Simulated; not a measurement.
The following input was run with an electronic-structure code.

```yaml
crystal:
  lattice:
    - [4.190407462, 0.0, 0.0]
    - [-2.095203731, 3.6289993143, 0.0]
    - [0.0, 0.0, 6.60453927]
  atoms:
    - { symbol: Li, position: [0.0, 0.0, 0.2576584081] }
    - { symbol: Li, position: [0.0, 0.0, 0.7576584081] }
    - { symbol: Ga, position: [0.3333333333, 0.6666666667, 0.0691892138] }
    - { symbol: Ga, position: [0.6666666667, 0.3333333333, 0.5691892138] }
    - { symbol: Ge, position: [0.3333333333, 0.6666666667, 0.4231523781] }
    - { symbol: Ge, position: [0.6666666667, 0.3333333333, 0.9231523781] }
basis:
  ecutwfc: 420
kpoints:
  mp_grid: { grid: [12, 12, 6] }
hamiltonian:
  xc: pbe
scf:
  occupations: { method: gaussian, width: 0.1 }
output:
  forces: true
  stress: true
  eigenvalues: true
```

It can be run as
```bash
dft run input.yaml --threads 1 --pin off --backend cpu --events-out ev --progress --plain --runs-dir out  # memory cap (--max-ram) not shown
```

Theory: DFT PBE, scalar-relativistic, plane waves, PAW.

From the run's log, abridged (final results; tables in files aren't shown):

```
SCF 1 converged in 8 iterations: F = -16566.557129 eV  dr2 = 5.86e-8
SCF converged after 8 iterations
Free energy (F): -16566.557129 eV
Harris-Foulkes:  -16566.557130 eV  (|F-HF|=7.08e-8)
Internal energy: -16566.554639 eV  (E = F + TS)
E sigma→0 (E₀):  -16566.555884 eV
Entropy (-TS):   -0.002491 eV (-0.415 meV/atom)
Fermi energy:    9.051307 eV
--- Per-component energies (eV) ---
  E_band       = -539.053667
  E_kinetic    = 501.997604
  E_local      = -9065.771996  (includes V_loc(G=0)·N_el)
  E_nonlocal   = 1616.790874
  E_hartree    = 4076.203308
  E_xc         = -313.684101
  E_vxc        = -276.744321  (∫ρ·V_xc dr)
  E_paw        = -8055.824773  (= ΣΔE_a)
  E_vpaw       = -1467.756771  (= ΣTr[D̂ρ^β])
  E_aug_tail   = 0.000462  (compensation charges beyond the density's cutoff)
  E_ewald      = -5326.266018
  E_smearing   = -0.002491  (= −TS)
--- Forces (eV/Å), atoms counted from 1 ---
  atom   1  Li     0.00000000     0.00000000     0.02422672
  atom   2  Li     0.00000000     0.00000000     0.02422672
  atom   3  Ga     0.00000000     0.00000000    -1.93289100
  atom   4  Ga     0.00000000     0.00000000    -1.93289100
  atom   5  Ge     0.00000000     0.00000000     1.90866892
  atom   6  Ge     0.00000000     0.00000000     1.90866892
--- Stress (GPa, compression-positive) ---
        1.519158       0.000000       0.000000
        0.000000       1.519158       0.000000
        0.000000       0.000000      11.502457
  P = ⅓ Tr σ = 4.8469 GPa (48.469 kbar)
--- Band table (eV; the first three rows and the last of 76) ---
  k-point 0: bands = ["-38.3649", "-38.3623", "-15.7721", "-15.7714", "-15.7488", "-15.7488", "-15.7463", "-15.7463", "-15.7256", "-15.7256", "-15.7241", "-15.7241", "-6.5387", "-6.5159", "-6.4837", "-6.4837", "-6.4636", "-6.4636", "-6.4353", "-6.4353", "-6.4299", "-6.4299", "-2.9553", "-0.6174", "1.4516", "7.4890", "7.4890", "8.6718", "9.1073", "9.1073", "9.1472", "9.4786", "10.2568", "10.2568", "12.2528", "13.0458"]
  k-point 1: bands = ["-38.3647", "-38.3624", "-15.7720", "-15.7714", "-15.7486", "-15.7486", "-15.7465", "-15.7465", "-15.7255", "-15.7255", "-15.7242", "-15.7242", "-6.5370", "-6.5173", "-6.4827", "-6.4827", "-6.4655", "-6.4655", "-6.4346", "-6.4346", "-6.4298", "-6.4298", "-2.8694", "-0.9898", "1.9864", "7.4655", "7.5688", "7.5688", "8.9527", "8.9527", "9.2436", "10.3387", "10.3387", "10.4512", "12.1148", "12.4485"]
  k-point 2: bands = ["-38.3642", "-38.3629", "-15.7719", "-15.7715", "-15.7482", "-15.7482", "-15.7469", "-15.7469", "-15.7252", "-15.7252", "-15.7244", "-15.7244", "-6.5324", "-6.5210", "-6.4799", "-6.4799", "-6.4701", "-6.4701", "-6.4328", "-6.4328", "-6.4299", "-6.4299", "-2.6131", "-1.6262", "3.1049", "5.9342", "7.8005", "7.8005", "8.5800", "8.5800", "9.5308", "10.5336", "10.6006", "10.6006", "11.6764", "11.6764"]
  k-point 75: bands = ["-38.3633", "-38.3633", "-15.7698", "-15.7698", "-15.7480", "-15.7480", "-15.7472", "-15.7472", "-15.7231", "-15.7231", "-15.7230", "-15.7230", "-6.5333", "-6.5333", "-6.4691", "-6.4691", "-6.4665", "-6.4665", "-6.4341", "-6.4341", "-6.4310", "-6.4310", "-0.4874", "-0.4874", "2.0124", "2.0124", "4.6718", "4.6718", "7.2309", "7.2309", "9.6439", "9.6439", "11.9900", "11.9900", "14.0101", "14.0101"]
```

The run converged.

Time and hardware: the PBE single point behind this (6 atoms in its input) took 34 s (wall time) on one thread (processor not recorded). The program was a development build.
